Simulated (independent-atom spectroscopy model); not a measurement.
# Electron backscattering and penetration of SrBi₃

Material: SrBi₃, density 9.202 g/cm³ (from a DFT-relaxed cell). Monte Carlo simulation with 6000 electron tracks, free-atom Dirac elastic cross sections and the Joy-Luo stopping power; no straggling, secondaries or channelling.

Beam tilt 0° from the normal.

```
beam (keV)  backscatter coefficient  mean exit energy / beam energy  depth holding 99 % of tracks (nm)  median deposition depth (nm)  radius holding 90 % of exits (nm)
         2                     0.46                            0.74                                 45                            12                                 19
        10                     0.46                            0.76                                380                           110                                190
        30                     0.49                            0.78                               2100                           600                               1000
```

Run: 1.2 s of CPU time on 1 thread of Intel(R) Xeon(R) Processor @ 2.60GHz (shared host), peak memory 0.87 GiB.
